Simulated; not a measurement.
YN:

```xyz
2
Lattice="0.0000 2.6480 2.6480 2.6480 0.0000 2.6480 2.6480 2.6480 0.0000" Properties=species:S:1:pos:R:3 pbc="T T T"
Y     0.0000    0.0000    0.0000
N     1.3240    1.3240    1.3240
```

The cell comes from a database or a generator and needn't be the stable form of this composition.

Base run:

| Item | Value |
| --- | --- |
| Program | unnamed code |
| Functional | HSE06 form with a typed share of exact exchange |
| Potentials or basis | built-in PAW |
| Cutoff | 420 eV (not typed: the program's choice for these potentials) |
| k mesh | 5 × 5 × 5 |
| Occupations | fermi-dirac, width 0.05 eV |
| Spin | no spin polarisation |

Its results: band gap on the k mesh 3.04 eV, indirect (least direct gap 3.34 eV); pressure -2.4 GPa.

Q: After a change of settings the same cell gave: band gap on the k mesh 2.83 eV, indirect (least direct gap 3.12 eV); pressure -2.1 GPa. Which change was it?
A. share of exact exchange from 0.2 to 0.05
B. share of exact exchange from 0.2 to 0.5
C. share of exact exchange from 0.2 to 0.15
D. share of exact exchange from 0.2 to 0.4

A: C.

Caveats: odd divisions of the mesh miss points on the zone boundary, where band edges often lie, so the gap on the mesh can be too wide; the PAW data sets come from PBE, with cores solved anew for the run's functional, which leaves a small shift of forces and pressure; the thresholds are loose for stress.

Timing: 8 timed runs behind this (inputs of 2 atoms) took 16 to 23 s of wall time each (median 16 s), on 2 threads of Intel Xeon at 2.7 GHz. Launch command: `dft run input.yaml --threads 2 --pin off --max-ram 5632MiB --backend cpu --events-out ev --progress --plain --runs-dir out`. The hosts were shared with other jobs. The program was a development build.
